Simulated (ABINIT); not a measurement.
Set up this calculation in ABINIT 10.8.3 (patched build), as the native input.

```yaml
Task: single point
Functional: BLYP
Potentials_or_basis: JTH PAW PBE v2.0
Cutoff: 517 eV
k_mesh: 7 × 7 × 7
Occupations: fermi-dirac, width 0.05 eV
Spin: no spin polarisation
Fine-grid_cutoff: 1034.03 eV
```

Crystal: AlPt3.

```
Pt Al
1.0
     3.88993    0.00000    0.00000
     0.00000    3.88993    0.00000
     0.00000    0.00000    3.88993
Pt Al
3 1
Direct
  0.50000 0.00000 0.50000
  0.50000 0.50000 0.00000
  0.00000 0.50000 0.50000
  0.00000 0.00000 0.00000
```

The cell comes from a database or a generator and needn't be the stable form of this composition.

The input as run:

run.abi

```
# Pseudopotentials
pp_dirpath "./"
pseudos "Pt.GGA_PBE-JTH.xml, Al.GGA_PBE-JTH.xml"

# Structure
acell 7.3509056321 7.3509056321 7.3509056321
rprim
     1.0000000000     0.0000000000     0.0000000000
     0.0000000000     1.0000000000     0.0000000000
     0.0000000000     0.0000000000     1.0000000000
ntypat 2
znucl 78 13
natom 4
typat 1 1 1 2
xred
     0.5000000000     0.0000000000     0.5000000000
     0.5000000000     0.5000000000     0.0000000000
     0.0000000000     0.5000000000     0.5000000000
     0.0000000000     0.0000000000     0.0000000000

# Plane-wave basis
ecut 517.016339 eV
pawecutdg 38.0
pawxcdev 0

# k points
kptopt 1
ngkpt 7 7 7
nshiftk 1
shiftk 0.0 0.0 0.0

# Exchange and correlation
ixc -106131

# Bands and occupations
nband 21
occopt 3
tsmear 0.05 eV

# SCF cycle
nstep 100
tolvrs 1.0e-9

# Output
iomode 3
prtwf 0
prtden 0
prteig 0
prtebands 0
```

Potentials or basis: JTH PAW PBE v2.0.

Launch:

```console
$ abinit run.abi > log 2>&1
```

It gave:

```json
{"Pressure": "17.3 GPa", "Band gap on the k mesh": "none (metal or under the smearing width)", "Valence electrons inside the program's atomic spheres": "Pt 8.72; Al 0.72"}
```

Caveat: the PAW data sets were made with another functional, which shifts forces and pressure a little.

Run time: 39 s on 1 thread of Arm Neoverse V1, with other jobs on the host, peak memory 0.14 GiB.
